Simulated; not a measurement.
## NbW: the effect of functional

Crystal: NbW.

```
W Nb
1.0
     1.62814   -2.28868    0.00000
     1.62814    2.28868    0.00000
     0.00000    0.00000    4.62895
W Nb
1 1
Direct
  0.50000 0.50000 0.50000
  0.00000 0.00000 0.00000
```

The cell comes from a database or a generator and needn't be the stable form of this composition.

The cell isn't the ideal one: volume scaled by 1.02.

Alike in all runs:

```yaml
Program: an electronic-structure code
Task: single point
Potentials_or_basis: built-in PAW
k_mesh: 10 × 10 × 6
Occupations: fermi-dirac, width 0.05 eV
Spin: no spin polarisation
```

```csv
functional,cutoff,pressure (GPa)
LDA,420 eV (not typed: the program's choice for these potentials),-15.5
PBEsol,420 eV (not typed: the program's choice for these potentials),-11.0
r2SCAN,500 eV (not typed: the program's choice for these potentials),?
```

What does the run with functional r2SCAN give?

Pressure -6.6 GPa.

Caveats: the PAW data sets come from PBE, with cores solved anew for the run's functional, which leaves a small shift of forces and pressure.

Wall time of the runs with 2 atoms in the input: PBEsol single point, 3.4 s; LDA single point, 4 s; r2SCAN single point, 7.5 s. They ran on one thread of Intel Xeon at 2.3 GHz. The times give a sense of scale, and aren't a controlled comparison. The hosts were shared, and the program was a development build.
